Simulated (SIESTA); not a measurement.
## GaP under changes of volume

One of the cells (20.236 Å³/atom); the others are scaled copies at fixed shape and fractional positions:

```
Ga P
1.0
     3.84172    0.00000    0.00000
    -1.92086    3.32703    0.00000
     0.00000    0.00000    6.33293
Ga P
2 2
Direct
  0.33333 0.66667 0.00005
  0.66667 0.33333 0.50005
  0.33333 0.66667 0.37395
  0.66667 0.33333 0.87395
```

Measurements of this composition are mostly on another form, of space group No. 216.

| Property | Result |
| --- | --- |
| Program | SIESTA 5.4.2 |
| Functional | PBE |
| Potentials or basis | SPMS 1.0 NC or PseudoDojo by element (PBE files) |
| Basis | DZP (energy shift 0.002 Ry; radii capped at 9.5 bohr) |
| Grid cutoff | 800 Ry |
| Energy shift | 0.002 Ry |
| k mesh | 8 × 8 × 4 |
| Occupations | fermi-dirac, width 0.05 eV |
| Spin | no spin polarisation |

```csv
volume (Å³/atom),energy over the lowest point (meV/atom),pressure (GPa),gap on the mesh (eV),largest force (eV/Å)
19.022,65.57,10.7,1.44,0.045
19.427,41.83,8.2,1.41,0.034
19.831,24.01,6.0,1.35,0.023
20.236,11.36,4.1,1.30,0.021
20.641,3.50,2.2,1.24,0.016
21.046,0.00,0.6,1.19,0.004
21.450,?,?,?,?
```

Task: What does the run at 21.450 Å³/atom give?

Result: Energy over the lowest point 0.26 meV/atom; pressure -0.8 GPa; gap on the mesh 1.14 eV; largest force 0.003 eV/Å.

Worked out: A Birch-Murnaghan fit of order 3 (a polynomial in V^(-2/3)) to the other rows has its minimum at 21.20 Å³/atom, just outside them, with B0 = V·E''(V) = 78 GPa and B' = 4.1 at fixed shape and positions, which overstates the stiffness. It gives 0.41 meV/atom at 21.450 Å³/atom, against the run's 0.26, and -dE/dV = -0.9 GPa, against -0.8. A parabola through the other rows of the gap, of slope -3.35 eV per unit of ln V there, extrapolates to 1.12 eV, against the run's 1.14.

Energies are extrapolated to zero smearing.

Caveats: semicore shells carry a single zeta, which can move pressures by several GPa and volumes by a few percent; the basis of atomic orbitals isn't converged, which shifts pressures, moduli and gaps.

A mesh can miss the band edges. Spin-orbit coupling on Ga is left out.

Time and hardware: 7 timed runs behind this (PBE single point; inputs of 4 atoms) took 2.6 to 2.9 min of wall time each (median 2.7 min), on one thread of Arm Neoverse V1. Launch command of the longest: `siesta < GaP.fdf > GaP.out 2>&1`. The hosts were shared with other jobs.
